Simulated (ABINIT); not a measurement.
Wanted: the native input for an ABINIT 10.8.3 (patched build) run.

```yaml
Task: single point
Functional: PBE
Potentials_or_basis: JTH PAW PBE v2.0
Cutoff: 544 eV
k_mesh: 8 × 8 × 5
Occupations: fermi-dirac, width 0.05 eV
Spin: no spin polarisation
Fine-grid_cutoff: 1088.46 eV
Exchange_and_correlation_inside_the_PAW_spheres: full angular mesh (pawxcdev 0, this build's default; the released program takes 1)
```

The structure of HfSeS lies in POSCAR:

```
HfSeS
1.0
    3.7020407655      0.0000000000      0.0000000000
   -1.8510203828      3.2060613488      0.0000000000
    0.0000000000      0.0000000000      6.2831612907
Hf Se S
1 1 1
Direct
    0.0000000000      0.0000000000      0.9881210900  Hf
    0.3333333333      0.6666666667      0.2424842600  Se
    0.6666666667      0.3333333333      0.7693946500  S
```

The cell comes from a database or a generator and needn't be the stable form of this composition.

These files were run (other wordings do the same):

run.abi

```
# Pseudopotentials
pp_dirpath "./"
pseudos "Hf.GGA_PBE-JTH.xml, Se.GGA_PBE-JTH.xml, S.GGA_PBE-JTH.xml"

# Structure
structure "poscar:POSCAR"
natom 3

# Plane-wave basis
ecut 20.0
pawecutdg 40.0

# k points
kptopt 1
ngkpt 8 8 5
nshiftk 1
shiftk 0.0 0.0 0.0

# Exchange and correlation
ixc 11

# Bands and occupations
nband 16
occopt 3
tsmear 0.05 eV

# SCF cycle
nstep 100
tolvrs 1.0e-9

# Output
iomode 3
prtwf 0
prtden 0
prteig 0
prtebands 0
enunit 2
```

Potentials or basis: JTH PAW PBE v2.0.

Launch:

```console
$ abinit run.abi > log 2>&1
```

Results of the run:

* Pressure: 1.5 GPa
* Largest force: 0.266 eV/Å
* Band gap on the k mesh: 0.82 eV, indirect (least direct gap 1.65 eV)
* Valence electrons inside the program's atomic spheres: Hf 9.39; Se 4.01; S 3.61

Caveat: spin-orbit coupling is left out, which moves the levels of the heavy elements; an odd mesh through Γ misses points on the zone boundary, where band edges often lie; this functional lacks dispersion, which binds the layers, so the pressure and a relaxed spacing across them are unreliable.

Run time: 49 s on 1 thread of Arm Neoverse V2 (shared host), peak memory 0.16 GiB.
